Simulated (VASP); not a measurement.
Write the native input for VASP 6.6.1 that does the following.

```yaml
Task: electric field gradients
Functional: PBE
Potentials_or_basis: VASP PAW PBE potentials, release 64 (B, H)
Cutoff: 520 eV
k_mesh: 7 × 7 × 7
Occupations: fermi-dirac, width 0.05 eV
Spin: no spin polarisation
Dipole_correction: no
Further_INCAR_settings: ALGO = Fast; EDIFF = 1e-08; NBANDS = 25
```

The structure of B5H9 lies in POSCAR:

```
B5H9
1.0
   -3.5800000000      3.5800000000      2.6900000000
    3.5800000000     -3.5800000000      2.6900000000
    3.5800000000      3.5800000000     -2.6900000000
B H
5 9
Direct
    0.7980000000      0.7980000000      0.0000000000
    0.0000000000      0.1750000000      0.1750000000
    0.8250000000      0.0000000000      0.8250000000
    0.0000000000      0.8250000000      0.8250000000
    0.1750000000      0.0000000000      0.1750000000
    0.9080000000      0.2360000000      0.3280000000
    0.5800000000      0.9080000000      0.6720000000
    0.9080000000      0.5800000000      0.6720000000
    0.2360000000      0.9080000000      0.3280000000
    0.5730000000      0.5730000000      0.0000000000
    0.0290000000      0.3010000000      0.0000000000
    0.0290000000      0.0290000000      0.7280000000
    0.3010000000      0.0290000000      0.0000000000
    0.3010000000      0.3010000000      0.2720000000
```

One way to write it, as run:

INCAR

```
SYSTEM = B5H9
ALGO = Fast
EDIFF = 1E-8
ENCUT = 520
GGA = PE
ISIF = 2
ISMEAR = -1
LASPH = .True.
LCHARG = .False.
LEFG = .True.
LREAL = .False.
LWAVE = .False.
NBANDS = 25
NELM = 100
PREC = Accurate
SIGMA = 0.05
```

KPOINTS

```
k-points
0
Gamma
  7 7 7
  0 0 0
```

Potentials or basis: VASP PAW PBE potentials, release 64 (B, H).

Command:

```console
$ cat potpaw_PBE.64/B/POTCAR potpaw_PBE.64/H/POTCAR > POTCAR
$ mpirun -np 1 vasp_std > vasp.out
```

Results of the run:

| Property | Result |
| --- | --- |
| Pressure | 1.4 GPa |
| Largest force | 0.995 eV/Å |
| Band gap on the k mesh | 4.38 eV, indirect (least direct gap 4.52 eV) |

Caveat: an odd mesh through Γ misses points on the zone boundary, where band edges often lie.

Run time: 3 min on 1 thread of Intel(R) Xeon(R) 6975P-C (Granite Rapids), with other jobs on the host, peak memory 0.36 GiB.
